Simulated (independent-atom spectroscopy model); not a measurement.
Li₂GeO₃: electron backscattering and penetration

Material: Li₂GeO₃, density 3.493 g/cm³ (from a cell in the Crystallography Open Database). Simulated by single-scattering Monte Carlo in a thick homogeneous target (6000 tracks per energy, so values carry statistical noise): Dirac partial-wave elastic cross sections of free atoms and continuous slowing down by the Joy-Luo formula, without straggling or secondary electrons. Tracks are followed down to 3 % of the beam energy or 100 eV, whichever is larger.

Input settings:

```yaml
task: "sem"
elements: ["Li", "Ge", "O"]
counts: [2, 1, 3]
density: 3.493   # g/cm^3
beam_energy: [2, 20, 50]   # keV
tilt: 0   # deg
```

Beam tilt 0° from the normal.

| beam (keV) | backscatter coefficient | mean exit energy / beam energy | depth holding 99 % of tracks (nm) | median deposition depth (nm) | radius holding 90 % of exits (nm) |
| --- | --- | --- | --- | --- | --- |
| 2 | 0.20 | 0.66 | 61 | 21 | 30 |
| 20 | 0.20 | 0.63 | 2600 | 900 | 1500 |
| 50 | 0.21 | 0.63 | 12000 | 4200 | 7500 |

Run: 1.8 s of CPU time on 1 thread of Intel(R) Xeon(R) Processor @ 2.60GHz (shared host), peak memory 0.87 GiB.
